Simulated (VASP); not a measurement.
Li3Ga2:

```
Ga Li
1.0
     2.18350    1.26064    4.63200
    -2.18350    1.26064    4.63200
     0.00000   -2.52129    4.63200
Ga Li
2 3
Direct
  0.19870 0.19870 0.19870
  0.80130 0.80130 0.80130
  0.00000 0.00000 0.00000
  0.59500 0.59500 0.59500
  0.40500 0.40500 0.40500
```

| Property | Result |
| --- | --- |
| Program | VASP 6.6.1 |
| Task | single point |
| Functional | PBE |
| Potentials or basis | VASP PAW PBE potentials, release 64 (Ga_d, Li_sv) |
| Cutoff | 520 eV |
| k mesh | 7 × 7 × 7 |
| Occupations | fermi-dirac, width 0.05 eV |
| Spin | no spin polarisation |

On this cell: largest force 0.206 eV/Å; band gap on the k mesh none (metal or under the smearing width).

The same run follows on a disturbed copy (atoms moved at random, drawn with an rms of 0.05 Å):

```xyz
5
Lattice="2.1835 1.2606 4.6320 -2.1835 1.2606 4.6320 0.0000 -2.5213 4.6320" Properties=species:S:1:pos:R:3 pbc="T T T"
Ga    0.0003    0.0198    2.8063
Ga   -0.0011   -0.0149   11.0530
Li    0.0025    0.0433   -0.0037
Li   -0.0125   -0.0064    8.2939
Li    0.0198   -0.0399    5.6334
```

**Question.** What does the disturbed cell give?

**Answer.** The energy (extrapolated to zero smearing) moves by +0.1 meV/atom; largest force 0.167 eV/Å; band gap on the k mesh none (metal or under the smearing width).

Forces on the atoms (eV/Å):
```
Ga  -0.023 -0.143 -0.035
Ga   0.045  0.051  0.152
Li  -0.003 -0.141 -0.024
Li   0.038  0.094 -0.026
Li  -0.057  0.139 -0.067
```

Timing: of two timed runs behind this (PBE single point; inputs of 5 atoms), the shorter needed 52 s of wall time and the longer 3.2 min, on one MPI rank of Intel Xeon 6975P-C (Granite Rapids). Launch command: `mpirun -np 1 vasp_std > vasp.out`. The hosts were shared with other jobs, which can slow a run.
